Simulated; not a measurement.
**YHg₂ under strain**

The calculation used DFT PBEsol, scalar-relativistic, plane waves, PAW. Settings: 420 eV cutoff, 12×12×12 k-mesh, Gaussian smearing of 0.10 eV, no spin polarisation.

Reference structure (relaxed):

```yaml
crystal:
  lattice:
    - [4.84159, 0.00000, 0.00000]
    - [-2.42079, 4.19294, 0.00000]
    - [0.00000, 0.00000, 3.39715]
  atoms:
    - { symbol: Y, position: [0.00000, 0.00000, 0.00000] }
    - { symbol: Hg, position: [0.33333, 0.66667, 0.50000] }
    - { symbol: Hg, position: [0.66667, 0.33333, 0.50000] }
```

Deformation: biaxial strain in the a-b plane, with the length and tilt of c and the atoms relaxed, all within the symmetry that the strain leaves. Energies are extrapolated to zero smearing.

Spin–orbit coupling is left out, which can shift energies with elements as heavy as these.

```tsv
strain (%)	ΔE (meV/atom)	a (Å)	b (Å)	c (Å)
-6.0	107.6	4.551	4.551	3.655
-4.0	42.6	4.648	4.648	3.574
-2.0	9.3	4.745	4.745	3.492
+0.0	0.0	4.842	4.842	3.397
+2.0	8.3	4.938	4.938	3.326
+4.0	33.5	5.035	5.035	3.272
+6.0	72.2	5.132	5.132	3.220
```

Task: Does one stiffness describe the whole range?

Result: No: the innermost pair of points gives (1/V) d²E/dε² = 306 GPa and a cubic fit over all points 351 GPa, so terms beyond the third order count over this range.

Task: How does the free axis c answer a small strain?

Result: Between the innermost points its strain is -1.22 times the applied one.

Wall times with 3 atoms in the input, where recorded: PBEsol single point, 17 s; PBEsol cell relaxation (6 runs), 48 to 65 s each. They ran on one thread (processor not recorded). This isn't a like-for-like benchmark. The program was a development build.
